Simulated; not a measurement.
Two runs on SrMg2Sb2

The cell is COD entry 7221201, as deposited and not checked against the literature; nothing was relaxed.

First run: DFT, PBE, PAW with the program's default frozen-core files, scalar-relativistic.

Command: `dft run input.yaml --threads 2 --pin off --max-ram 6144MiB --backend cpu --events-out ev --progress --plain --runs-dir out` The run took 32 s on 2 threads of Arm Neoverse V1, with other jobs on the host.

```yaml
crystal:
  lattice:
    - [4.7000002608, 0.0, 0.0]
    - [-2.3500001304, 4.0703196236, 0.0]
    - [0.0, 0.0, 7.83]
  atoms:
    - { symbol: Sr, position: [0.0, 0.0, 0.0] }
    - { symbol: Mg, position: [0.3333333333, 0.6666666667, 0.6286] }
    - { symbol: Mg, position: [0.6666666667, 0.3333333333, 0.3714] }
    - { symbol: Sb, position: [0.3333333333, 0.6666666667, 0.2571] }
    - { symbol: Sb, position: [0.6666666667, 0.3333333333, 0.7429] }
kpoints:
  mp_grid: { grid: [8, 8, 4] }
  band_path:
    path:
      - [0.0, 0.0, 0.0]
      - [0.5, 0.0, 0.0]
      - [0.3333333333, 0.3333333333, 0.0]
      - [0.0, 0.0, 0.0]
      - [0.0, 0.0, 0.5]
      - [0.5, 0.0, 0.5]
      - [0.3333333333, 0.3333333333, 0.5]
      - [0.0, 0.0, 0.5]
      - [0.5, 0.0, 0.5]
    npoints: 14
scf:
  occupations: { method: fermi_dirac, width: 0.03 }
hamiltonian:
  xc: pbe
  pseudopotentials: { kind: paw }
output:
  forces: true
  stress: true
  eigenvalues: true
  efg: { contact_densities: true }
  populations: true
  bader: true
  dos: { projected: true, de: 0.2, e_range: [-14, 8] }
  write_density: true
  write_potential: true
  elf: true
  volumetric_format: npy
```

Result: converged; pressure 1.12 GPa; largest force 0.076 eV/Å; gap on the k mesh 0.98 eV; 7 SCF iterations.

No spin–orbit coupling, which matters for the heavy atoms here.

The input is then changed:

```diff
@@ -26,7 +26,8 @@
 scf:
   occupations: { method: fermi_dirac, width: 0.03 }
+  convergence: { dr2_threshold: 1.0e-05 }
 hamiltonian:
   xc: pbe
-  pseudopotentials: { kind: paw }
+  pseudopotentials: { kind: paw_fr }
 output:
   forces: true
@@ -35,9 +36,6 @@
   efg: { contact_densities: true }
   populations: true
-  bader: true
-  dos: { projected: true, de: 0.2, e_range: [-14, 8] }
-  write_density: true
-  write_potential: true
-  elf: true
-  volumetric_format: npy
+magnetization:
+  noncollinear: true
+  spin_orbit: true
```

(1) Predict the outcome of the changed run.

## Answers

(1) It converged; pressure 1.11 GPa; largest force 0.076 eV/Å; gap on the k mesh 0.77 eV; 7 SCF iterations.
